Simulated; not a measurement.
Start of a relaxation, F put at a hollow Zn-S-Zn site (ZnS, F-43m (No. 216), (1 1 0) face):

```
CELL_PARAMETERS angstrom
3.78763 0.00000 0.00000
0.00000 5.35652 0.00000
0.00000 0.00000 24.68145
ATOMIC_POSITIONS crystal
Zn 0.50000 0.50000 0.34439
S 0.00000 0.25000 0.34439
Zn 0.00000 0.00000 0.42112
S 0.50000 0.75000 0.42112
Zn 0.50000 0.50121 0.50084
S 0.00000 0.25257 0.49809
Zn 0.00000 0.93138 0.55731
S 0.50000 0.73236 0.57959
F 0.50000 0.19837 0.53988
```

The calculation used DFT PBEsol, scalar-relativistic, plane waves, PAW. Settings: cutoff 420 eV, Γ-centred mesh 7×5×1 on the computed 9-atom cell, Gaussian smearing of 0.05 eV; collinear spin from starting moments 0 0 0 0 0 0 0 0 1 μB. A dipole correction removes the field between periodic images along c.

Atoms 1, 2, 3, 4 (counted from 1) are held. The cell is fixed. Force threshold 0.03 eV/Å.

```tsv
step	E − E_final (eV)	largest force (eV/Å)
1	1.871	1.927
2	1.566	1.622
3	1.149	1.568
4	0.781	1.284
5	0.438	1.109
6	0.194	0.613
7	0.070	0.276
8	0.006	0.084
9	0.001	0.057
10	0.000	0.008
```

Q: What is the final structure?

A:
```xyz
9
Lattice="3.7876 0.0000 0.0000 0.0000 5.3565 0.0000 0.0000 0.0000 24.6814" Properties=species:S:1:pos:R:3 pbc="T T T"
Zn    1.8938    2.6783    8.5000
S     0.0000    1.3391    8.5000
Zn    0.0000    0.0000   10.3938
S     1.8938    4.0174   10.3938
Zn    1.8938    2.6881   12.3805
S     0.0000    1.3552   12.2541
Zn    0.0000    0.0396   14.1662
S     1.8938    3.8779   14.3268
F     1.8938    1.0675   14.7063
```

The end is the local minimum or symmetric point that this start leads to. The slab is only 5.7 Å thick, so the energy isn't converged with thickness.

Cost: 1 run of about 12 core-minutes, on Intel Xeon 6975P-C (Granite Rapids) (shared hosts).